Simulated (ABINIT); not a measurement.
Wanted: the native input for an ABINIT 10.8.3 (patched build) run.

| Property | Result |
| --- | --- |
| Task | equation of state |
| Functional | PBEsol |
| Potentials or basis | JTH PAW PBE v2.0 |
| Cutoff | 626 eV |
| k mesh | 7 × 7 × 7 |
| Occupations | fermi-dirac, width 0.05 eV |
| Spin | no spin polarisation |
| Fine-grid cutoff | 1224.51 eV |

The system is WO3.

```
W O
1.0
     3.80620    0.00000    0.00000
     0.00000    3.80620    0.00000
     0.00000    0.00000    3.80620
W O
1 3
Direct
  0.00000 0.00000 0.00000
  0.50000 0.00000 0.00000
  0.00000 0.50000 0.00000
  0.00000 0.00000 0.50000
```

The cell comes from a database or a generator and needn't be the stable form of this composition.

One way to write it, as run:

run.abi

```
# Datasets: one volume each
ndtset 7
getwfk -1
scalecart1 3*0.9795861087
scalecart2 3*0.9864848297
scalecart3 3*0.9932883884
scalecart4 3*1.0000000000
scalecart5 3*1.0066227096
scalecart6 3*1.0131594038
scalecart7 3*1.0196128224

# Pseudopotentials
pp_dirpath "./"
pseudos "W.GGA_PBE-JTH.xml, O.GGA_PBE-JTH.xml"

# Structure
acell 7.1926845517 7.1926845517 7.1926845517
rprim
     1.0000000000     0.0000000000     0.0000000000
     0.0000000000     1.0000000000     0.0000000000
     0.0000000000     0.0000000000     1.0000000000
ntypat 2
znucl 74 8
natom 4
typat 1 2 2 2
xred
     0.0000000000     0.0000000000     0.0000000000
     0.5000000000     0.0000000000     0.0000000000
     0.0000000000     0.5000000000     0.0000000000
     0.0000000000     0.0000000000     0.5000000000

# Plane-wave basis
ecut 23.0
pawecutdg 45.0
pawxcdev 0
pawovlp 30

# k points
kptopt 1
ngkpt 7 7 7
nshiftk 1
shiftk 0.0 0.0 0.0

# Exchange and correlation
ixc -116133

# Bands and occupations
nband 20
occopt 3
tsmear 0.05 eV

# SCF cycle
nstep 100
tolvrs 1.0e-9

# Output
iomode 3
prtwf 1
prtden 0
prteig 0
prtebands 0
enunit 1
```

Potentials or basis: JTH PAW PBE v2.0.

Run with:

```sh
$ abinit run.abi > log 2>&1
```

It gave:

- Equilibrium volume: 13.81 Å³/atom
- Bulk modulus: 246 GPa
- Pressure derivative of the bulk modulus: 4.5

Caveat: pressures at fixed basis lie under the slope of the energies; the PAW data sets were made with another functional, which shifts forces and pressure a little; the atomic spheres overlap.

Run time: 5.8 min on 1 thread of Arm Neoverse N1, on a shared host, peak memory 0.16 GiB.
